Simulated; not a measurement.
LaGe3Ir:

```
Ir La Ge
1.0
    -2.22362    2.22362    5.05176
     2.22362   -2.22362    5.05176
     2.22362    2.22362   -5.05176
Ir La Ge
1 1 3
Direct
  0.23877 0.23877 0.00000
  0.57853 0.57853 0.00000
  0.00049 0.00049 0.00000
  0.84263 0.34263 0.50000
  0.34263 0.84263 0.50000
```

The cell is a database's computed one.

* Program: an electronic-structure code
* Task: relaxation of cell and atoms
* Functional: PBE
* Potentials or basis: built-in PAW
* Cutoff: 420 eV (not typed: the program's choice for these potentials)
* k mesh: 8 × 8 × 8
* Occupations: fermi-dirac, width 0.05 eV
* Spin: no spin polarisation

At the start: volume 19.98 Å³/atom.

Task: Where does the relaxation end?

Result: It ends after 6 steps and the volume is 20.36 Å³/atom (+1.9 %); space group I4mm (No. 107, to 0.05 Å).

The path:
```tsv
step	energy change (eV)	largest force (eV/Å)	volume (Å³)
1	0.0000	0.1018	99.91
2	-0.0090	0.0426	102.82
3	-0.0126	0.0051	101.85
4	-0.0130	0.0051	101.85
5	-0.0130	0.0020	101.81
6	-0.0130	0.0020	101.81
```

Final structure:
```cif
data_structure
_symmetry_space_group_name_H-M 'P 1'
_symmetry_Int_Tables_number 1
_cell_length_a 5.9940
_cell_length_b 5.9940
_cell_length_c 5.9940
_cell_angle_alpha 136.200
_cell_angle_beta 136.200
_cell_angle_gamma 63.672
_cell_volume 101.81
loop_
_atom_site_label
_atom_site_type_symbol
_atom_site_fract_x
_atom_site_fract_y
_atom_site_fract_z
_atom_site_occupancy
Ir1 Ir 0.23847 0.23847 0.00000 1
La1 La 0.57837 0.57837 0.00000 1
Ge1 Ge 0.00082 0.00082 0.00000 1
Ge2 Ge 0.84269 0.34269 0.50000 1
Ge3 Ge 0.34269 0.84269 0.50000 1
```

Caveat: the plane-wave basis is chosen anew once the cell has moved, so the energies of steps on either side of that aren't comparable.

Cost: a run of the PBE cell relaxation behind this (5 atoms in its input) needed 2.4 min (wall time) on one thread of Intel Xeon at 2.3 GHz, with a peak memory of 0.59 GiB. The command was `dft run input.yaml --threads 1 --pin off --max-ram 3584MiB --backend cpu --events-out ev --progress --plain --runs-dir out`. The host was shared, and the program was a development build.
